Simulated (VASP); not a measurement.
BaSn5: relaxation of cell and atoms with RPBE

Crystal: BaSn5.

```
CELL_PARAMETERS angstrom
5.50295 0.00000 0.00000
-2.75147 4.76569 0.00000
0.00000 0.00000 7.37095
ATOMIC_POSITIONS crystal
Ba 0.00000 0.00000 0.50000
Sn 0.66667 0.33333 0.79588
Sn 0.00000 0.00000 0.00000
Sn 0.66667 0.33333 0.20412
Sn 0.33333 0.66667 0.20412
Sn 0.33333 0.66667 0.79588
```

The cell is a database's computed one.

* Program: VASP 6.6.1
* Task: relaxation of cell and atoms
* Functional: RPBE
* Potentials or basis: VASP PAW PBE potentials, release 64 (Ba_sv, Sn_d)
* Cutoff: 600 eV
* k mesh: 9 × 9 × 5
* Occupations: methfessel-paxton, width 0.1 eV
* Spin: no spin polarisation
* Further INCAR settings: ALGO = Normal; EDIFF = 1e-07; IBRION = 2; EDIFFG = -0.005; NSW = 90; ISIF = 3

```yaml
Energy_gained_by_relaxing: 0.0 meV/atom
Ionic_steps: 6
Pressure_after_relaxing: 0.0 GPa
Largest_force_after_relaxing: 0.004 eV/Å
Band_gap_on_the_k_mesh: none (metal or under the smearing width)
```

Forces on the atoms (eV/Å):
```
Ba   0.000  0.000  0.000
Sn   0.000  0.000  0.004
Sn   0.000  0.000  0.000
Sn   0.000  0.000 -0.004
Sn   0.000  0.000 -0.004
Sn   0.000  0.000  0.004
```

Final structure:
```
Ba Sn
1.0
     5.50025    0.00000    0.00000
    -2.75013    4.76336    0.00000
     0.00000    0.00000    7.37796
Ba Sn
1 5
Cartesian
  0.0000 0.0000 3.6890
  2.7501 1.5878 5.8742
  0.0000 0.0000 0.0000
  2.7501 1.5878 1.5038
  0.0000 3.1756 1.5038
  0.0000 3.1756 5.8742
```

Levels at points of the mesh, in eV from the Fermi level:
| k point | band 38 | band 39 | band 40 | band 41 | band 42 | band 43 |
| --- | --- | --- | --- | --- | --- | --- |
| (0.00, 0.00, 0.00) | -1.64 | -1.64 | -0.77 | -0.77 | 0.13 | 0.47 |

It took 9.6 min on 2 MPI ranks on AMD EPYC 9R45 (Zen 5), on a shared host, peak memory 0.57 GiB a rank.

Caveat: the PAW data sets were made with another functional, which shifts forces and pressure a little. Spin-orbit coupling is left out, which matters for the levels of Ba.
